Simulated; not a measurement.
Calculation log, CsLuS2 (R-3m) (phonons)

Level of theory: PBEsol, all-electron LAPW, scalar-relativistic.

The cell comes from a PAW relaxation under the same functional.

The structure is one entry of a database and needn't be the stable phase.

Command:

```sh
dft run input.yaml --threads 1 --pin off --max-ram 3072MiB --backend cpu --events-out ev --progress --plain --runs-dir out
```

Input:

```yaml
crystal:
  lattice:
    - [1.97555693931, 1.14058833071, 7.90746705923]
    - [-1.97555693931, 1.14058833071, 7.90746705923]
    - [0.0, -2.28117666142, 7.90746705923]
  atoms:
    - { symbol: Cs, position: [0.0, 0.0, 0.0] }
    - { symbol: Lu, position: [0.5, 0.5, 0.5] }
    - { symbol: S, position: [0.773006059942, 0.773006059942, 0.773006059942] }
    - { symbol: S, position: [0.226993940058, 0.226993940058, 0.226993940058] }
kpoints:
  mp_grid: { grid: [6, 6, 6] }
scf:
  occupations: { method: fixed }
hamiltonian:
  xc: pbesol
  pseudopotentials: { kind: all_electron, lapw: { basis_error: 0.001 } }
phonons:
  supercell: [1, 1, 1]
```

The program printed:

```
Warning: RAYON_NUM_THREADS=1 ignored (pool sized by the plan → 1); use --threads N
LAPW: plane waves up to 7.973 Å⁻¹, error target 1.0e-3 eV per atom; small_component_spin mean_spin; S in spheres of 1.106 Å, 14 of its electrons in bands, Dirac shells []; Cs in spheres of 1.506 Å, 27 of its electrons in bands, ...
Engine: dft, x86_64-unknown-linux-gnu
Pseudopotentials: kind: all_electron
Pseudopotential: Cs, LAPW, valence charge 27, lapw/all_electron/scalar/gaussian/Cs, Koelling and Harmon's equation, gaussian nucleus
Pseudopotential: Lu, LAPW, valence charge 35, lapw/all_electron/scalar/gaussian/Lu, Koelling and Harmon's equation, gaussian nucleus
Pseudopotential: S, LAPW, valence charge 14, lapw/all_electron/scalar/gaussian/S, Koelling and Harmon's equation, gaussian nucleus
Functional definition: PBEsol
  exchange = pbesol_x
  correlation = pbesol_c
davidson cushion auto → on  (no smearing: the cushion is to keep the highest requested band from converging to the state above it; pin scf.eigensolver.cushion to override)
Crystal: 4 atoms, lattice volume = 106.907 Å³
Basis set: ecut = 242.1980271236406 eV, 903 PW (Γ), FFT grids on a1−a3, a2−a3, a3, exchange–correlation at level 2
Bands: 54, of which v1, the nominal top of the filled ones, is band 45 counted from 1 (44 counted from 0)
Symmetry: 12 space group operations
k-points: 32 of 216
Non-local potential: Cs, projectors of the file, none
Non-local potential: Lu, projectors of the file, none
Non-local potential: S, projectors of the file, none
Initial density: superposition of atomic densities (chi_scale 0.1, normalization cell, long waves kept (reshape's long-wave potential 0.29 eV rms))
Initial wavefunctions: plane waves of lowest kinetic energy (no species holds an atomic orbital)
Functional: x = pbesol(κ = 0.804, μ = 0.12345679012345678), c = pbesol(β = 0.046)
iter 1 solved again at ethr=3.38e-3 eV; its pass at ethr=1.00e-1 eV (dr2=3.05e0 eV) is discarded
[... 57 lines left out ...]
iter 3 solved again at ethr=7.24e-9 eV; its pass at ethr=1.36e-7 eV (dr2=6.51e-6 eV) is discarded
SCF iter   3: F=—  HF=-629621.161684 eV  |F-HF|=—  |Δ(HF+E_count)|=   3.36e-5  Δρ=5.66e-5  dr2=6.51e-6  ethr=7.24e-9  ⟨swp⟩=2.0  Hψ=20512  notcnv=0
SCF iter   4: F=—  HF=-629621.161684 eV  |F-HF|=—  |Δ(HF+E_count)|=   2.47e-7  Δρ=1.48e-5  dr2=3.73e-7  ethr=7.24e-9  ⟨swp⟩=3.0  Hψ=12284  notcnv=0
SCF iter   5: F=—  HF=-629621.161684 eV  |F-HF|=—  |Δ(HF+E_count)|=   4.25e-7  Δρ=8.25e-6  dr2=9.74e-8  ethr=4.14e-10  ⟨swp⟩=3.0  Hψ=12605  notcnv=0
SCF iter   6: F=—  HF=-629621.161684 eV  |F-HF|=—  |Δ(HF+E_count)|=   1.58e-7  Δρ=5.32e-6  dr2=4.01e-8  ethr=1.08e-10  ⟨swp⟩=3.0  Hψ=11792  notcnv=0
SCF iter   7: F=—  HF=-629621.161684 eV  |F-HF|=—  |Δ(HF+E_count)|=   1.84e-8  Δρ=2.02e-6  dr2=7.03e-9  ethr=4.46e-11  ⟨swp⟩=3.0  Hψ=12194  notcnv=0
SCF iter   8: F=-629621.161684 eV  HF=-629621.161684 eV  |F-HF|=0.00e0  |Δ(HF+E_count)|=   4.89e-9  Δρ=6.09e-7  dr2=6.91e-10  ethr=8.48e-12 (applied; sched 7.82e-12)  ⟨swp⟩=3.0  Hψ=12567  notcnv=0
SCF 5 converged in 8 iterations: F = -629621.161684 eV  dr2 = 6.91e-10
SCF converged after 12 iterations
Free energy (F): -629621.161945 eV
Harris-Foulkes:  -629621.161945 eV  (|F-HF|=5.82e-10)
Internal energy: -629621.161945 eV  (E = F + TS)
E sigma→0 (E₀):  -629621.161945 eV
Fermi energy:    9.737403 eV
--- Per-component energies (eV) ---
  E_band       = -6080.503256
  E_kinetic    = 686267.489263
  E_xc         = -14606.510954
  E_electrostatic = -1301282.140255  (all electrons and nuclei)
  E_smearing   = -0.000000  (= −TS)
  E_closure    = 0.000000  (closes the sum)
  Σ components = -629621.161945   (vs F -629621.161945, Δ=0.00e0)
  Basis errors (estimates in eV, not in F): energy 3.9e-4 per atom: plane waves 3.6e-4 (2.0e-4 summed), levels above the bands 0.0e0, relativity 2.7e-8, radial functions 2.9e-5, core shells 1.1e-6; eigenvalues (radial functions ...
--- Forces (eV/Å), atoms counted from 1 ---
  atom   1  Cs    -0.00000000     0.00000000    -0.00000000
  atom   2  Lu    -0.00000000    -0.00000000     0.00000000
  atom   3  S      0.00000000     0.00000000    -0.00136388
  atom   4  S      0.00000000    -0.00000000     0.00136388
  max |Σ_I F_I| component: 4.60e-31 eV/Å
--- Phonons: 4 displaced members + reference (amplitude 0.01 Å, Σ member SCF iterations 31) ---
  symmetry images taken by strict's conditions (phonons.symmetry_images: auto; settled by no image being taken that strict refuses)
  ASR residual: 1.350e-3 → 0.000e0 eV/Å²; symmetrization residual: 1.051e-3 eV/Å²
  largest component of a force at the reference: 1.4e-3 eV/Å
  ASR residual per site (eV/Å²): 6.33e-4 9.57e-4 1.35e-3 1.35e-3
  Γ frequencies (cm⁻¹): 0.00 0.00 0.00 56.95 56.95 103.08 171.93 171.93 215.04 215.04 232.11 279.15
  density of states and harmonic sums: on the 18×18×18 q-mesh, interpolated from the force constants of a 1×1×1 supercell (no non-analytic term)
  largest difference from the sums on the solved wave vectors: F 6.28e-1 eV, S 8.86e-4 and C_V 2.58e-4 eV/K
```

Self-consistency was reached.

Zone-centre phonons:

Harmonic phonons of a crystal by Kohn-Sham DFT at the given cell, standard atomic masses, acoustic sum rule imposed; negative wavenumbers are unstable modes; optical zone-centre levels upwards with Mulliken labels, activity, and the element with most of the kinetic energy.

```
Point group : -3m
```

| number | phonon wavenumber (cm⁻¹) | label | infrared | raman | lead element |
| --- | --- | --- | --- | --- | --- |
| 1 | 57 | Eu | yes | no | Cs |
| 2 | 103.1 | A2u | yes | no | Cs |
| 3 | 171.9 | Eu | yes | no | S |
| 4 | 215 | Eg | no | yes | S |
| 5 | 232.1 | A2u | yes | no | S |
| 6 | 279.2 | A1g | no | yes | S |

Caveats: zone-boundary modes aren't tested; no LO-TO term at the zone centre.

Time and hardware: 6.3 min on 1 thread of Intel(R) Xeon(R) Platinum 8375C CPU @ 2.90GHz (Ice Lake) (shared host), peak memory 0.77 GiB.
